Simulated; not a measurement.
## MgSe under changes of volume

One of the cells (26.170 Å³/atom); the others are scaled copies at fixed shape and fractional positions:

```
Se Mg
1.0
     0.00000    2.96893    2.96893
     2.96893    0.00000    2.96893
     2.96893    2.96893    0.00000
Se Mg
1 1
Direct
  0.75000 0.75000 0.75000
  0.00000 0.00000 0.00000
```

The cell comes from a database or a generator and needn't be the stable form of this composition.

```yaml
Program: an electronic-structure code
Functional: LDA
Potentials_or_basis: built-in PAW
Cutoff: "420 eV (not typed: the program's choice for these potentials)"
k_mesh: 8 × 8 × 8
Occupations: fermi-dirac, width 0.05 eV
Spin: no spin polarisation
```

```csv
volume (Å³/atom),energy over the lowest point (meV/atom),pressure (GPa),gap on the mesh (eV)
24.600,3.06,1.5,2.67
25.123,0.00,0.4,2.58
25.646,?,?,?
26.170,4.23,-1.6,2.40
26.693,10.85,-2.4,2.32
27.216,20.06,-3.2,2.24
27.740,31.60,-3.9,2.16
```

**Question.** What does the run at 25.646 Å³/atom give?

**Answer.** Energy over the lowest point 0.51 meV/atom; pressure -0.7 GPa; gap on the mesh 2.49 eV.

Worked out: A Birch-Murnaghan fit of order 3 (a polynomial in V^(-2/3)) to the other rows has its minimum at 25.30 Å³/atom with B0 = V·E''(V) = 51 GPa and B' = 4.2. It gives 0.50 meV/atom at 25.646 Å³/atom, against the run's 0.51, and -dE/dV = -0.7 GPa, against -0.7. A straight line through the other rows of the gap, of slope -4.25 eV per unit of ln V (its deformation potential), gives 2.49 eV, against the run's 2.49.

Energies are extrapolated to zero smearing.

Caveats: the PAW data sets come from PBE, with cores solved anew for the run's functional, which leaves a small shift of forces and pressure.

Spin-orbit coupling on Se is left out.

Run times: 7 timed runs behind this (LDA single point; inputs of 2 atoms) took 1.2 to 2.2 s of wall time each (median 1.5 s), on 2 threads of Intel Xeon at 2.7 GHz. Launch command: `dft run input.yaml --threads 2 --pin off --max-ram 5632MiB --backend cpu --events-out ev --progress --plain --runs-dir out`. The hosts were shared, so the times are rough. The program was a development build.
